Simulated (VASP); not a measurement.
# ZnO (P6_3/mmc) in VASP: a series of runs, part 2 of 3

VASP 6.6.1. The steps go on from the part before.

## (3) Phonons, PBE+ULG

File POSCAR:

```
ZnO
1.0
    3.2879671587      0.0000000000      0.0000000000
   -1.6439835793      2.8474630862      0.0000000000
    0.0000000000      0.0000000000      7.1304413500
Zn O
2 2
Direct
    0.0000000000      0.0000000000      0.2500000000
    0.0000000000      0.0000000000      0.7500000000
    0.6666666667      0.3333333333      0.7500000000
    0.3333333333      0.6666666667      0.2500000000
```

File INCAR.step1:

```
ALGO = Fast
EDIFF = 1E-8
EDIFFG = -0.002
ENCUT = 600
GGA = PE
IBRION = 2
ISIF = 3
ISMEAR = -5
IVDW = 3
LASPH = True
LCHARG = False
LREAL = False
LWAVE = False
NELM = 60
NSW = 40
PREC = Accurate
SIGMA = 0.05
```

File INCAR.step2:

```
ALGO = Fast
EDIFF = 1E-8
ENCUT = 600
GGA = PE
IBRION = 6
ISIF = 2
ISMEAR = -5
IVDW = 3
LASPH = True
LCHARG = False
LREAL = False
LWAVE = False
NELM = 60
NFREE = 2
NSW = 1
POTIM = 0.015
PREC = Accurate
SIGMA = 0.05
```

File KPOINTS:

```
k-points
0
Gamma
  7 7 3
```

Potentials or basis: VASP PAW PBE potentials, release 64 (Zn, O).

Command:

```bash
> cat potpaw_PBE.64/Zn/POTCAR potpaw_PBE.64/O/POTCAR > POTCAR
> cp INCAR.step1 INCAR
> mpirun -np 1 vasp_std > vasp.out
> cp CONTCAR POSCAR
> cp INCAR.step2 INCAR
> mpirun -np 1 vasp_std > vasp.out
```

OUTCAR:

```text
EDIFF = 1E-8
   ENCUT = 600
   GGA = PE
   IBRION = 6
   ISIF = 2
   ISMEAR = -5
   IVDW = 3
   LASPH = True
   LREAL = False
   NELM = 60
   NFREE = 2
   NSW = 1
   POTIM = 0.015
   PREC = Accurate
  IVDW =   3

 ion  position               nearest neighbor table
   1  0.000  0.000  0.250-   4 1.90   4 1.90   4 1.90
   2  0.000  0.000  0.750-   3 1.90   3 1.90   3 1.90
   3  0.667  0.333  0.750-   2 1.90   2 1.90   2 1.90
   4  0.333  0.667  0.250-   1 1.90   1 1.90   1 1.90

  LATTYP: Found a hexagonal cell.
 ALAT       =     3.2844020472
 C/A-ratio  =     2.0749750521

  Lattice vectors:

 A1 = (   3.2844020472,  -0.0000000000,   0.0000000000)
 A2 = (  -1.6422010236,   2.8443756091,   0.0000000000)
 A3 = (   0.0000000000,   0.0000000000,   6.8150523090)

Analysis of symmetry for initial positions (statically):
=====================================================================
 Subroutine PRICEL returns:
[... 1079 lines left out ...]
  ---------------------------------------------------
  free  energy   TOTEN  =       -17.0926771455 eV

  energy  without entropy=      -17.0926771455  energy(sigma->0) =      -17.09267715

 INTERNAL STRAIN TENSORS FROM DISPLACED ATOMS
 ============================================

 INTERNAL STRAIN TENSOR FOR ION    1 for displacements in x,y,z  (eV/Angst):
          X           Y           Z          XY          YZ          ZX
  --------------------------------------------------------------------------------
  x    -0.00000     0.00000     0.00000   -12.92339     0.00000     0.00000
  y   -12.92339    12.92339    -0.00000     0.00000     0.00000     0.00000
  z     0.00000     0.00000    -0.00000    -0.00000     0.00000     0.00000

 INTERNAL STRAIN TENSOR FOR ION    4 for displacements in x,y,z  (eV/Angst):
          X           Y           Z          XY          YZ          ZX
  --------------------------------------------------------------------------------
  x     0.00000    -0.00000    -0.00000    12.47843     0.00000     0.00000
  y    12.47843   -12.47843     0.00000    -0.00000     0.00000     0.00000
  z    -0.00000     0.00000     0.00000    -0.00000    -0.00000    -0.00000

 Eigenvectors and eigenvalues of the dynamical matrix
 ----------------------------------------------------

   1 f  =   15.319066 THz    96.252531 2PiTHz  510.989044 cm-1    63.354538 meV
             X         Y         Z           dx          dy          dz
      0.000000  0.000000  1.703763    -0.283479   -0.129819   -0.000000
      0.000000  0.000000  5.111289     0.283479    0.129819    0.000000
      1.642201  0.948125  5.111289    -0.577026   -0.264249    0.000000
     -0.000000  1.896250  1.703763     0.577026    0.264249    0.000000
[... 71 lines left out ...]
  12 f/i=    0.846236 THz     5.317057 2PiTHz   28.227394 cm-1     3.499749 meV
             X         Y         Z           dx          dy          dz
      0.000000  0.000000  1.703763    -0.576744   -0.264863    0.000000
      0.000000  0.000000  5.111289     0.576744    0.264863    0.000000
      1.642201  0.948125  5.111289     0.283341    0.130121    0.000000
     -0.000000  1.896250  1.703763    -0.283341   -0.130121    0.000000

 ELASTIC MODULI CONTR FROM IONIC RELAXATION (kBar)
 Direction    XX          YY          ZZ          XY          YZ          ZX
 --------------------------------------------------------------------------------
 XX        -661.5052    661.5052     -0.0000     -0.0000     -0.0000      0.0000
 YY         661.5052   -661.5052      0.0000     -0.0000      0.0000     -0.0000
 ZZ          -0.0000      0.0000     -0.0000      0.0000      0.0000     -0.0000
 XY          -0.0000     -0.0000      0.0000   -661.5052     -0.0000      0.0000
 YZ          -0.0000      0.0000      0.0000     -0.0000     -0.0000     -0.0000
 ZX           0.0000     -0.0000     -0.0000      0.0000     -0.0000     -0.0000
 --------------------------------------------------------------------------------
```

OSZICAR.step1:

```text
N       E                     dE             d eps       ncg     rms          rms(c)
DAV:   1     0.311899948507E+03    0.31190E+03   -0.20157E+04   704   0.231E+03
DAV:   2     0.170392375065E+02   -0.29486E+03   -0.28282E+03   788   0.449E+02
DAV:   3    -0.201883581601E+02   -0.37228E+02   -0.36981E+02   782   0.163E+02
[... 179 lines left out ...]
RMM:   5    -0.169661644011E+02    0.48255E-05   -0.21413E-05   704   0.470E-02    0.719E-03
RMM:   6    -0.169661635590E+02    0.84214E-06   -0.67401E-06   709   0.155E-02    0.399E-03
RMM:   7    -0.169661634748E+02    0.84116E-07   -0.11439E-06   709   0.105E-02    0.191E-03
RMM:   8    -0.169661632938E+02    0.18106E-06   -0.44612E-07   668   0.486E-03    0.115E-03
RMM:   9    -0.169661632987E+02   -0.48913E-08   -0.45930E-08   496   0.178E-03
  13 F= -.17097748E+02 E0= -.17097748E+02  d E =-.610150E-05
```

Wall time 11 min (1 thread of Intel Xeon Platinum 8259CL at 2.50GHz (Skylake/Cascade Lake), shared host); peak memory 0.31 GiB.

Results:

```yaml
Relaxed_volume: 15.92 Å³/atom
Relaxed_cell: a = 3.284 Å, b = 3.284 Å, c = 6.815 Å, α = 90.00°, β = 90.00°, γ = 120.00°
Space_group_after_relaxing_to_0.05_Å: P6_3/mmc (No. 194)
Highest_phonon_frequency_at_Γ_LO-TO_splitting_left_out: 511 cm⁻¹
Most_unstable_mode: 28i cm⁻¹
Dispersion_energy_per_atom: -0.033 eV
```

The path:
```tsv
step	energy change (eV)	largest force (eV/Å)	pressure (GPa)	volume (Å³)
1	0.0000	0.0000	-0.41	66.76
2	-0.0001	0.0000	0.26	66.34
3	-0.0003	0.0000	-0.05	66.52
4	-0.0005	0.0000	-0.03	66.43
5	-0.0009	0.0000	-0.02	66.16
6	-0.0016	0.0000	0.01	65.61
7	-0.0027	0.0000	0.06	64.51
8	-0.0024	0.0000	0.20	62.31
9	-0.0030	0.0000	0.10	63.69
10	0.0004	0.0000	-1.25	64.09
11	-0.0030	0.0000	-0.01	63.72
12	-0.0030	0.0000	-0.02	63.72
13	-0.0030	0.0000	-0.01	63.67
```

Final structure:
```yaml
crystal:
  lattice:
    - [3.28440, 0.00000, 0.00000]
    - [-1.64220, 2.84438, 0.00000]
    - [0.00000, 0.00000, 6.81505]
  atoms:
    - { symbol: Zn, position: [0.00000, 0.00000, 0.25000] }
    - { symbol: Zn, position: [0.00000, 0.00000, 0.75000] }
    - { symbol: O, position: [0.66667, 0.33333, 0.75000] }
    - { symbol: O, position: [0.33333, 0.66667, 0.25000] }
```

Phonon frequencies in cm⁻¹ (negative: imaginary):
```csv
q point,frequencies
"(0.000, 0.000, 0.000)",-28 -28 -1 0 0 43 154 234 508 508 511 511
```

Caveat: some modes are imaginary.

## (4) Band structure, RPBE+D3

File run.py:

```python
from ase.calculators.vasp import Vasp
from ase.dft.bandgap import bandgap
from ase.io import read

atoms = read('ZnO.xyz')
calc = Vasp(
    directory='calc',
    xc='rpbe',
    pp='PBE',
    setups='recommended',
    prec='Accurate',
    encut=520,
    ediff=1e-06,
    ismear=0,
    sigma=0.05,
    lreal=False,
    lasph=True,
    nelm=80,
    algo='Normal',
    isif=2,
    lwave=False,
    lcharg=True,
    ivdw=11,
    kpts=[9, 9, 4],
    gamma=True,
    nbands=26,
)
atoms.calc = calc

print('energy (eV):', atoms.get_potential_energy())
print('free energy (eV):', atoms.get_potential_energy(force_consistent=True))
efermi = calc.get_fermi_level()
print('Fermi level (eV):', efermi)
path = atoms.cell.bandpath(npoints=60, eps=1e-4)
print('path:', path.path)
calc.set(kpts=path.kpts, reciprocal=True, icharg=11, isym=0, lcharg=False)
calc.calculate(atoms)
print('gap on the path (eV):', bandgap(calc, efermi=efermi)[0])
print('direct gap on the path (eV):', bandgap(calc, efermi=efermi, direct=True)[0])
```

File ZnO.xyz:

```xyz
4
Lattice="3.2879671587 0.0000000000 0.0000000000 -1.6439835793 2.8474630862 0.0000000000 0.0000000000 0.0000000000 7.1304413500" Properties=species:S:1:pos:R:3 pbc="T T T"
Zn     0.0000000000      0.0000000000      1.7826103375
Zn     0.0000000000      0.0000000000      5.3478310125
O      1.6439835795      0.9491543620      5.3478310125
O     -0.0000000001      1.8983087242      1.7826103375
```

Potentials or basis: VASP PAW PBE potentials, release 64 (Zn, O).

Command:

```bash
> python run.py
```

Standard output:

```text
energy (eV): -16.59406123
free energy (eV): -16.59406123
Fermi level (eV): -0.32853711
path: GMKGALHA,LM,KH
gap on the path (eV): 0.9434
direct gap on the path (eV): 0.9434
```

OUTCAR:

```text
ENCUT = 520.000000
   EDIFF = 1.00e-06
   GGA = RP
   PREC = Accurate
   ICHARG = 11
   ISIF = 2
   ISMEAR = 0
   ISYM = 0
   NELM = 80
   IVDW = 11
   LASPH = .TRUE.
   LREAL = .FALSE.
 IVDW          = 11

 ion  position               nearest neighbor table
   1  0.000  0.000  0.250-   4 1.90   4 1.90   4 1.90
[... 851 lines left out ...]
  in kB     100.39362   119.77735    80.54424    16.36254    -0.00013    -0.00012
  external pressure =      100.24 kB  Pullay stress =        0.00 kB

 VOLUME and BASIS-vectors are now :
 -----------------------------------------------------------------------------
  energy-cutoff  :      520.00
  volume of cell :       66.76
      direct lattice vectors                 reciprocal lattice vectors
     3.287967159  0.000000000  0.000000000     0.304139291  0.175594901  0.000000000
    -1.643983579  2.847463086  0.000000000     0.000000000  0.351189803  0.000000000
     0.000000000  0.000000000  7.130441350     0.000000000  0.000000000  0.140243773

 POSITION                                       TOTAL-FORCE (eV/Angst)
 -----------------------------------------------------------------------------------
      0.00000      0.00000      1.78261        -0.282062     -0.115070      0.000002
      0.00000      0.00000      5.34783         0.282063      0.115064      0.000001
      1.64398      0.94915      5.34783        -0.459067     -0.162758     -0.000001
     -0.00000      1.89831      1.78261         0.459065      0.162764     -0.000002
 -----------------------------------------------------------------------------------
    total drift:                               -0.000007      0.000011      0.000000

  FREE ENERGIE OF THE ION-ELECTRON SYSTEM (eV)
  ---------------------------------------------------
  free  energy   TOTEN  =       -15.5079030194 eV

  energy  without entropy=      -15.5079030194  energy(sigma->0) =      -15.50790302
```

INCAR:

```text
ENCUT = 520.000000
SIGMA = 0.050000
EDIFF = 1.00e-06
ALGO = Normal
GGA = RP
PREC = Accurate
ICHARG = 11
ISIF = 2
ISMEAR = 0
ISYM = 0
NBANDS = 26
NELM = 80
IVDW = 11
LASPH = .TRUE.
LCHARG = .FALSE.
LWAVE = .FALSE.
LREAL = .FALSE.
```

It took 86 s on 1 thread of Intel Xeon Platinum 8488C (Sapphire Rapids), shared host; peak memory 0.23 GiB.

What came out:

```yaml
Band_gap_along_the_path: 0.94 eV, direct
Dispersion_energy_per_atom: -0.234 eV
```

Levels at the corners of the path, in eV from the Fermi level:
| point | band 16 | band 17 | band 18 | band 19 | band 20 | band 21 |
| --- | --- | --- | --- | --- | --- | --- |
| Γ | -0.22 | -0.21 | -0.21 | 0.73 | 3.22 | 5.09 |
| M | -2.00 | -1.14 | -1.13 | 4.82 | 5.38 | 6.15 |
| K | -3.57 | -0.95 | -0.95 | 4.97 | 6.26 | 8.67 |
| Γ | -0.22 | -0.21 | -0.21 | 0.73 | 3.22 | 5.09 |
| A | -0.22 | -0.22 | -0.22 | 1.81 | 1.81 | 7.18 |
| L | -2.04 | -1.11 | -1.11 | 4.92 | 4.92 | 7.60 |
| H | -3.87 | -0.93 | -0.93 | 5.71 | 5.71 | 9.18 |
| A | -0.22 | -0.22 | -0.22 | 1.81 | 1.81 | 7.18 |
| L | -2.04 | -1.11 | -1.11 | 4.92 | 4.92 | 7.60 |
| M | -2.00 | -1.14 | -1.13 | 4.82 | 5.38 | 6.15 |
| K | -3.57 | -0.95 | -0.95 | 4.97 | 6.26 | 8.67 |
| H | -3.87 | -0.93 | -0.93 | 5.71 | 5.71 | 9.18 |

Caveat: the log is that of the step along the path at fixed density, whose energy, stress, charges and moments have no meaning; the PAW data sets were made with another functional, which shifts forces and pressure a little.

[end of part 2 of 3]
